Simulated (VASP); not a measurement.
Sn4Pt, 10 atoms in the cell. Symmetry: Ccce, No. 68, orthorhombic system. The conventional cell has a = 6.368 Å, b = 11.358 Å, c = 6.344 Å, α = 90.00°, β = 90.00°, γ = 90.00°. Sn (site symmetry 1) is surrounded by 2 Pt at 2.77 to 2.78 Å and 2 Sn at 2.99 Å. Around Pt (site symmetry 222) lie 8 Sn at 2.77 to 2.78 Å. 

| Quantity | Value |
| --- | --- |
| Program | VASP 6.6.1 |
| Task | relaxation of cell and atoms |
| Functional | LDA |
| Potentials or basis | VASP PAW LDA potentials, release 64 (Sn_d, Pt) |
| Cutoff | 600 eV |
| k mesh | 8 × 8 × 6 |
| Occupations | methfessel-paxton, width 0.1 eV |
| Spin | no spin polarisation |
| Further INCAR settings | ALGO = Normal; EDIFF = 1e-07; IBRION = 2; EDIFFG = -0.005; NSW = 90; ISIF = 3 |

Potentials or basis: VASP PAW LDA potentials, release 64 (Sn_d, Pt).

The run is started by

```sh
$ cat potpaw_LDA.64/Sn_d/POTCAR potpaw_LDA.64/Pt/POTCAR > POTCAR
$ mpirun -np 1 vasp_std > vasp.out
```

Hardware: 1 × NVIDIA H100 80GB with 1 thread of AMD EPYC 7R13 Processor (Zen 3), with other jobs on the host.

Q: How long does it take, and how much memory?

A: It took 16 min on 1 × NVIDIA H100 80GB with 1 thread of AMD EPYC 7R13 Processor (Zen 3), with other jobs on the host, peak memory 2.3 GiB. Counts: scf iterations 33, k points 84, ion steps 4.
